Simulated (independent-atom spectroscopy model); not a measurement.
## KNbS₂: microprobe k-ratios

Material: KNbS₂, density 4.145 g/cm³ (from a cell in the Crystallography Open Database). Simulated microprobe data: single-scattering Monte Carlo (8000 tracks, Dirac elastic cross sections, Joy-Luo stopping), k-ratios against notional pure-element standards, absorption on the way out, no fluorescence or Coster-Kronig feeding. H to Be give no line.

Input settings:

```yaml
task: "epma"
elements: ["K", "Nb", "S"]
counts: [1, 1, 2]
density: 4.145   # g/cm^3
beam_energy: 20.0   # keV
take_off_angle: 40   # deg
```

Beam 20 keV at normal incidence, take-off angle 40°.

```tsv
line	mass share (%)	k-ratio	k / mass fraction	escaping fraction	mean depth (nm)
K Kα	19.9	0.149	0.75	0.67	640
Nb Lα	47.4	0.460	0.97	0.80	670
S Kα	32.7	0.326	1.00	0.82	670
```

Run: 1.1 s of CPU time on 1 thread of Intel(R) Xeon(R) Processor @ 2.60GHz (shared host), peak memory 0.87 GiB. The time includes the standards where they had not yet been cached.
